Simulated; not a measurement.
# Sn$_{3}$Bi: what symmetry allows forces and stress to be

```xyz
4
Lattice="-2.3613 2.3613 5.1473 2.3613 -2.3613 5.1473 2.3613 2.3613 -5.1473" Properties=species:S:1:pos:R:3 pbc="T T T"
Sn    0.0000    0.0000    5.1147
Sn    2.3613    0.0000    2.7028
Sn    0.0000    2.3613    2.7028
Bi    0.0000    0.0000   -0.2258
```

These are results of an electronic-structure code, DFT PBE, scalar-relativistic, plane waves, PAW, not measurements.

Cutoff 420 eV; k points 12×12×12 on the computed 4-atom cell (Γ-centred); Gaussian smearing, width 0.10 eV; no spin polarisation.

This distorted cell has space group I4mm, with 8 operations.

Task: Without a calculation: in which directions can each atom feel a force?

Result: A force must be left unchanged by every operation that keeps its atom in place, so it lies in the space that those operations leave fixed. Atoms that the group maps onto each other feel forces of one size.
```
atom site symmetry operations at the site equivalent to atom allowed force (Cartesian)
 Sn1            4mm                       8                   1   along (0.00, 0.00, 1.00)
 Sn2           2mm.                       4                   2   along (0.00, 0.00, 1.00)
 Sn3           2mm.                       4                   2   along (0.00, 0.00, 1.00)
 Bi4            4mm                       8                   4   along (0.00, 0.00, 1.00)
```

That leaves 3 independent force components of 12, tied by 1 condition that the forces sum to zero, so 2 remain. A relaxation in this cell that keeps the symmetry moves the atoms in these directions alone.

Task: And the stress tensor?

Result: It must be invariant under the point group, which leaves 2 independent components: yz, xz, xy vanish; xx = yy.

Task: Do the computed values obey this?

Result: Yes. Forces (eV/Å):
```
Sn1  0.000  0.000  0.249
Sn2  0.000  0.000 -0.435
Sn3  0.000  0.000 -0.435
Bi4  0.000  0.000  0.622
```

Stress (GPa, compression positive, xx yy zz yz xz xy): 2.41 2.41 1.44 0.00 0.00 0.00. The program imposes the same operations on density, forces and stress, so this confirms the analysis and is no independent test of the calculation.

Spin–orbit coupling is left out, which can shift energies with elements as heavy as these.

Cost: the PBE single point behind this (4 atoms in its input) took 46 s of wall time on one thread (processor not recorded). The program was a development build.
